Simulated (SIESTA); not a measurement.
Crystal: SiO2 (Cristobalite).

```xyz
12
Lattice="4.9820 0.0000 0.0000 0.0000 4.9820 0.0000 0.0000 0.0000 6.9630" Properties=species:S:1:pos:R:3 pbc="T T T"
Si    3.9805    1.0015    5.2222
Si    3.4925    3.4925    3.4815
Si    1.0015    3.9805    1.7408
Si    1.4895    1.4895    0.0000
O     0.5155    1.1951    5.7227
O     1.2959    3.0065    0.5004
O     4.4665    3.7869    2.2412
O     3.6861    1.9755    3.9819
O     3.0065    1.2959    6.4626
O     3.7869    4.4665    4.7218
O     1.9755    3.6861    2.9811
O     1.1951    0.5155    1.2403
```

Base run:

| Property | Result |
| --- | --- |
| Program | SIESTA 5.4.2 |
| Functional | PBEsol |
| Potentials or basis | PseudoDojo 0.4 standard (PBEsol files) |
| Basis | DZP (energy shift 0.003 Ry) |
| Grid cutoff | 800 Ry |
| Energy shift | 0.003 Ry |
| k mesh | 6 × 6 × 4 |
| Occupations | fermi-dirac, width 0.05 eV |
| Spin | no spin polarisation |

Its results: band gap on the k mesh 6.04 eV, direct; pressure 6.0 GPa; largest force 0.643 eV/Å.

Problem. The run is repeated on the same cell with these changes: functional from PBEsol to LDA; potentials or basis from PseudoDojo 0.4 standard (PBEsol files) to PseudoDojo 0.4 standard (LDA files). What comes out?

Solution. Band gap on the k mesh 5.94 eV, direct; pressure 1.3 GPa; largest force 0.364 eV/Å.

Caveats: the cell was measured hot, at 340 K; the basis of atomic orbitals isn't converged, which shifts pressures, moduli and gaps.

Wall time of the runs with 12 atoms in the input: LDA band structure, 2.4 min; PBEsol band structure, 2.5 min. They ran on one thread of Arm Neoverse V1. Launch command: `siesta < SiO2.fdf > SiO2.out 2>&1`. This isn't a like-for-like benchmark. The hosts were shared with other jobs.
